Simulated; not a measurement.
# A run on TiAl₂ that went wrong

The input below was meant for crystalline TiAl₂, with PBE, plane waves and PAW.

```yaml
crystal:
  lattice:
    - [1.97955, -6.0472, 0.0]
    - [1.97955, 6.0472, 0.0]
    - [0.0, 0.0, 4.0315]
  atoms:
    - { symbol: Ti, position: [0.649, 0.351, 0.0] }
    - { symbol: Ti, position: [0.351, 0.649, 0.0] }
    - { symbol: Al, position: [0.0, 0.0, 0.0] }
    - { symbol: Al, position: [0.824, 0.176, 0.5] }
    - { symbol: Al, position: [0.176, 0.824, 0.5] }
    - { symbol: Al, position: [0.5, 0.5, 0.5] }
basis:
  ecutwfc: 420
kpoints:
  mp_grid: { grid: [1, 1, 1] }
hamiltonian:
  xc: pbe
scf:
  occupations: { method: gaussian, width: 0.1 }
output:
  forces: true
  stress: true
  eigenvalues: true
```

Command:

```bash
dft run input.yaml --threads 1 --pin off --max-ram 2560MiB --backend cpu --events-out ev --progress --plain --runs-dir out
```

The program printed (HF is the Harris–Foulkes energy, dr2 the density residual in eV):

```text
Pseudopotential: Ti, paw, valence charge 12, recommended cutoff 420 eV (normal)
Pseudopotential: Al, paw, valence charge 3, recommended cutoff 420 eV (normal)
Crystal: 6 atoms, lattice volume = 96.520 Å³
Basis set: ecut = 420 eV, 1899 PW (Γ), exchange–correlation on 90×90×54 points (8 copies of the dense FFT grid, shifted against one another)
Bands: 24, of which v1, the nominal top of the filled ones, is band 18 counted from 1 (17 counted from 0)
Symmetry: 8 space group operations
Space group: Cmmm (ITA 65), of the structure as read, at distance tolerance 4.6e-5 Å
k-points: 1
Initial density: superposition of atomic densities, corrected by the library's trained network
SCF iter   1: HF=-7146.422909 eV  Δρ=4.11e-2  dr2=1.27e0
SCF iter   2: HF=-7146.326945 eV  Δρ=2.22e-2  dr2=3.46e-1
SCF iter   3: HF=-7146.302190 eV  Δρ=3.68e-3  dr2=1.43e-2
SCF iter   4: HF=-7146.301595 eV  Δρ=8.46e-4  dr2=6.99e-4
automatic band count: iteration 4 solves 23 bands in place of 24: the levels show a gap, and the empty bands left out lie too high to hold charge; the band table lists the bands solved (type scf.n_extra_bands for more)
SCF iter   5: HF=-7146.301529 eV  Δρ=1.75e-4  dr2=3.12e-5
SCF iter   6: HF=-7146.301644 eV  Δρ=3.33e-5  dr2=9.16e-7
SCF iter   7: F=-7146.301644 eV  HF=-7146.301644 eV  Δρ=8.10e-6  dr2=5.24e-8
SCF 1 converged in 7 iterations: F = -7146.301644 eV  dr2 = 5.24e-8
SCF converged after 7 iterations
Free energy (F): -7146.301644 eV
E sigma→0 (E₀):  -7146.301644 eV
Fermi energy:    10.242810 eV
--- Forces (eV/Å), atoms counted from 1 ---
  atom   1  Ti     0.00000000     2.16024196     0.00000000
  atom   2  Ti     0.00000000    -2.16024196     0.00000000
  atom   3  Al     0.00000000     0.00000000     0.00000000
  atom   4  Al     0.00000000     1.65390293     0.00000000
  atom   5  Al    -0.00000000    -1.65390293     0.00000000
  atom   6  Al    -0.00000000     0.00000000     0.00000000
--- Stress (GPa, compression-positive) ---
       20.008499      -0.000000      -0.000000
       -0.000000     -24.260653      -0.000000
       -0.000000      -0.000000       7.120835
  P = ⅓ Tr σ = 0.9562 GPa (9.562 kbar)
```

Task: The run finished without an error. What is wrong all the same?

Result: The fault is one k-point for a metal. One point can't sample a Fermi surface. The cure is a converged mesh.

Mended input, as a difference:

```diff
 kpoints:
-  mp_grid: { grid: [1, 1, 1] }
+  mp_grid: { grid: [10, 10, 10] }
```

Result of the mended run: a pressure of -0.07 GPa, a largest force of 0.887 eV/Å, no gap. The faulty run's energy lay 920 meV per atom higher.

The mended run took 49 s on 1 thread of Intel(R) Xeon(R) Processor @ 2.50GHz (Skylake/Cascade Lake), with other jobs on the host, peak memory 0.61 GiB.